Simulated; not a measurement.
## TePd under changes of volume

One of the cells (21.171 Å³/atom); the others are scaled copies at fixed shape and fractional positions:

```
Te Pd
1.0
     4.15210    0.00000    0.00000
    -2.07605    3.59582    0.00000
     0.00000    0.00000    5.67190
Te Pd
2 2
Direct
  0.66667 0.33333 0.75000
  0.33333 0.66667 0.25000
  0.00000 0.00000 0.50000
  0.00000 0.00000 0.00000
```

| Quantity | Value |
| --- | --- |
| Program | unnamed code |
| Functional | PBEsol |
| Potentials or basis | all-electron LAPW, scalar-relativistic |
| Cutoff | 256 eV (chosen from the basis error) |
| Basis error allowed | 0.001 eV/atom |
| k mesh | 7 × 7 × 5 |
| Occupations | fermi-dirac, width 0.05 eV |
| Spin | no spin polarisation |

```tsv
volume (Å³/atom)	energy over the lowest point (meV/atom)	pressure (GPa)
19.900	24.81	7.5
20.324	?	?
20.747	1.23	1.7
21.171	0.00	-0.7
21.594	4.74	-2.8
22.018	14.77	-4.7
22.441	29.45	-6.3
```

What does the run at 20.324 Å³/atom give?

Energy over the lowest point 9.20 meV/atom; pressure 4.4 GPa.

Worked out: A Birch-Murnaghan fit of order 3 (a polynomial in V^(-2/3)) to the other rows has its minimum at 21.04 Å³/atom with B0 = V·E''(V) = 116 GPa and B' = 5.1 at fixed shape and positions, which overstates the stiffness. It gives 9.19 meV/atom at 20.324 Å³/atom, against the run's 9.20, and -dE/dV = 4.4 GPa, against 4.4.

Energies are extrapolated to zero smearing.

Timing: 7 timed runs behind this (PBEsol single point; inputs of 4 atoms) needed 24 to 30 s of wall time each (median 27 s), on 2 threads of Intel Xeon at 2.5 GHz (Skylake/Cascade Lake). Launch command: `dft run input.yaml --threads 2 --pin off --max-ram 8192MiB --backend cpu --events-out ev --progress --plain --runs-dir out`. The hosts were shared with other jobs. The program was a development build.
